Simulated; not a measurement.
# InH3O3 — ¹⁷O nuclear quadrupole resonance

Cell: a Materials Project structure (computed, not necessarily an observed phase), atoms as given.

Space group R-3:H (No. 148); a = 11.2179, c = 6.9413 Å, γ = 120.00°.

| site | Wyckoff | site symmetry | x | y | z |
| --- | --- | --- | --- | --- | --- |
| In1 | 9d | -1 | 0.8333 | 0.6667 | 0.1667 |
| In2 | 3b | -3. | 0.0000 | 0.0000 | 0.5000 |
| H5 | 18f | 1 | 0.0346 | 0.7923 | 0.4178 |
| H7 | 18f | 1 | 0.8000 | 0.2427 | 0.5134 |
| O17 | 18f | 1 | 0.9978 | 0.8358 | 0.3302 |
| O19 | 18f | 1 | 0.8854 | 0.2835 | 0.4347 |

One atom of each set is listed; the run and its k-mesh use a cell of 28 atoms with edges of 6.88, 6.88, 6.88 Å.

Level of theory: DFT, r2SCAN, plane waves and PAW, scalar-relativistic, 500 eV cutoff, Γ-centred 4×4×4 k-points, Fermi–Dirac smearing 0.02 eV.

¹⁷O: I = 5/2, Q = -25.58 mb (year-2017 value). Static lattice, zero field.

Task: At which frequencies do the ¹⁷O NQR lines lie?

Result: For I = 5/2 and η = 0 the lines are 3|C_Q|/20 and twice that; η pulls their ratio below 2. At large η the states mix, and weaker lines appear at sums of the main ones; lines under 5 % of the strongest are left out.

| site | atoms | V_zz (10²¹ V/m²) | C_Q (MHz) | η | line frequencies (MHz) |
| --- | --- | --- | --- | --- | --- |
| O17 | 6 | 8.90 | -5.51 | 0.87 | 1.34, 1.49, 2.82 |
| O19 | 6 | -8.10 | 5.01 | 0.88 | 1.22, 1.35, 2.58 |

Without spin–orbit coupling (the program notes it for In) the gradients can shift by some per cent, and by up to a factor of two, as the program warns.

The run behind this (28 atoms in its input) needed 50 s (wall time) on one thread of Intel Xeon Platinum 8375C (Ice Lake). Command: `dft run input.yaml --threads 1 --pin off --max-ram 2560MiB --backend cpu --events-out ev --progress --plain --runs-dir out`. The host was shared, and the program was a development build.
